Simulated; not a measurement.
**Elastic constants of CaSe (Fm-3m), step by step**

```xyz
2
Lattice="0.0000 2.9674 2.9674 2.9674 0.0000 2.9674 2.9674 2.9674 0.0000" Properties=species:S:1:pos:R:3 pbc="T T T"
Ca    0.0000    0.0000    0.0000
Se    2.9674    2.9674    2.9674
```

Computed, not measured; unless marked otherwise by r²SCAN, all-electron LAPW, scalar-relativistic. k mesh 6×6×6, fixed occupations, basis error target 1 meV/atom. The cell was relaxed by PAW under this functional. The structure is one entry of a database and needn't be the stable phase.

The cell is cubic and carries a residual pressure of 0.00 GPa at this level. Each strain component that symmetry leaves independent is applied at ±0.008 and ±0.016, the ions relax wherever a strain frees them, and the stress (tension positive, GPa) is read. Shears are engineering strains, γ = 2ε.

| strain | size | σxx | σyy | σzz | σyz | σxz | σxy |
| --- | --- | --- | --- | --- | --- | --- | --- |
| xx | -0.016 | -2.0558 | -0.3242 | -0.3242 | 0.0000 | 0.0000 | 0.0000 |
| xx | -0.008 | -0.9769 | -0.1600 | -0.1600 | 0.0000 | 0.0000 | 0.0000 |
| xx | +0.008 | 0.8854 | 0.1580 | 0.1580 | 0.0000 | 0.0000 | 0.0000 |
| xx | +0.016 | 1.6841 | 0.3116 | 0.3116 | 0.0000 | 0.0000 | 0.0000 |
| yz | -0.016 | 0.0067 | -0.0037 | -0.0037 | -0.4783 | 0.0000 | 0.0000 |
| yz | -0.008 | 0.0023 | -0.0003 | -0.0003 | -0.2390 | 0.0000 | 0.0000 |
| yz | +0.008 | 0.0023 | -0.0003 | -0.0003 | 0.2390 | 0.0000 | 0.0000 |
| yz | +0.016 | 0.0067 | -0.0037 | -0.0037 | 0.4783 | 0.0000 | 0.0000 |

The slope is [8(σ(+δ) − σ(−δ)) − (σ(+2δ) − σ(−2δ))]/(12δ), and the program imposes the crystal's symmetry on the matrix.

(1) What are the independent elastic constants?

(2) Do they meet the Born conditions?

(3) What moduli does a random aggregate of grains have?

(4) With the density of 3.783 g/cm³, how fast does sound travel, and what Debye temperature follows?

(5) How far do the constants move if PAW replaces LAPW in the same cell?

Results:

(1) C11 = 116.2, C12 = 19.9, C44 = 29.9 GPa.

(2) C11 − C12 = 96.4, C11 + 2C12 = 156.0 and C44 = 29.9 GPa must all be positive, so the crystal is elastically stable; that says nothing yet of its phonons.

(3) B = (C11 + 2C12)/3 = 52.0 GPa. G_V = (C11 − C12 + 3C44)/5 = 37.2 and G_R = 5(C11 − C12)C44/(4C44 + 3(C11 − C12)) = 35.2, so G_H = 36.2 GPa. Then E = 9BG/(3B + G) = 88.2 GPa, ν = (3B − 2G)/(6B + 2G) = 0.217 and B/G = 1.44, on the brittle side of Pugh's 1.75 (a rule of thumb, made for metals; it doesn't predict ductility here).

(4) 

| direction | slow (m/s) | middle (m/s) | fast (m/s) |
| --- | --- | --- | --- |
| [100] | 2810 | 2810 | 5543 |
| [110] | 2810 | 3569 | 5088 |
| [111] | 3335 | 3335 | 4927 |

The mean of v⁻³ over directions and branches gives v_m = 3403 m/s and θ_D = (ħ/k_B) v_m (6π²n)^(1/3) = 341 K, n being atoms per volume. Young's modulus spans 75 to 110 GPa over directions, and the universal anisotropy index is 0.28.

(5) 

```csv
constant,LAPW (GPa),PAW (GPa),difference
C11,116.2,116.1,-0.1
C12,19.9,19.9,0.0
C44,29.9,29.8,-0.1
```

Caveats: the frozen-core PAW files of the compared runs were fitted under PBE, their cores solved anew for this functional.

Of two timed runs behind this (r2SCAN elastic-constant; inputs of 2 atoms), the shorter took 41 s of wall time and the longer 62 s, on one thread of Arm Neoverse V2. Launch command: `dft run input.yaml --threads 1 --pin off --max-ram 2560MiB --backend cpu --events-out ev --progress --plain --runs-dir out`. The hosts were shared, so the times are rough. The program was a development build.
